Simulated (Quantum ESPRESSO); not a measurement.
ErSi2 under changes of volume

One of the cells (18.466 Å³/atom); the others are scaled copies at fixed shape and fractional positions:

```
Er Si
1.0
     4.07007    0.00000    0.00000
    -2.03504    3.52478    0.00000
     0.00000    0.00000    3.86153
Er Si
1 2
Direct
  0.00000 0.00000 0.00000
  0.33333 0.66667 0.50000
  0.66667 0.33333 0.50000
```

The cell comes from a database or a generator and needn't be the stable form of this composition.

| Property | Result |
| --- | --- |
| Program | Quantum ESPRESSO 7.5 |
| Functional | PBEsol |
| Potentials or basis | SSSP 1.3 efficiency PBE |
| Cutoff | 748 eV |
| Density cutoff | 5987 eV |
| k mesh | 8 × 8 × 7 |
| Occupations | fermi-dirac, width 0.05 eV |
| Spin | collinear spin, ferromagnetic start |
| Starting moments | [3.0, 0.0, 0.0] μB |

| volume (Å³/atom) | energy over the lowest point (meV/atom) | pressure (GPa) | moment (μB per cell) |
| --- | --- | --- | --- |
| 17.358 | 3.17 | 2.3 | 2.24 |
| 17.727 | 0.00 | 0.4 | 2.25 |
| 18.097 | 32.82 | -1.8 | 2.17 |
| 18.466 | 38.79 | -3.3 | 2.19 |
| 18.835 | ? | ? | ? |
| 19.205 | 60.20 | -5.9 | 2.23 |
| 19.574 | 75.01 | -6.9 | 2.25 |

What does the run at 18.835 Å³/atom give?

Energy over the lowest point 48.01 meV/atom; pressure -4.6 GPa; moment 2.21 μB per cell.

The energies don't lie on one smooth curve, so no fit is given. The run at 17.727 Å³/atom lies farthest off, from a change of basis, grid or state.

Energies are extrapolated to zero smearing.

Caveats: the potentials were made for another functional, which shifts forces and pressure; the magnetic or orbital state may not be the lowest; without U or exact exchange the f levels are misplaced, which can close gaps and shift moments and volumes.

Time and hardware: 7 timed runs behind this (PBEsol single point; inputs of 3 atoms) needed 1.8 to 2.1 min of wall time each (median 2 min), on 2 MPI ranks of AMD EPYC 7R13 (Zen 3). Launch command: `OMP_NUM_THREADS=1 mpirun -n 2 pw.x -nk 2 -in pw.in > pw.out`. The hosts were shared with other jobs, which can slow a run.
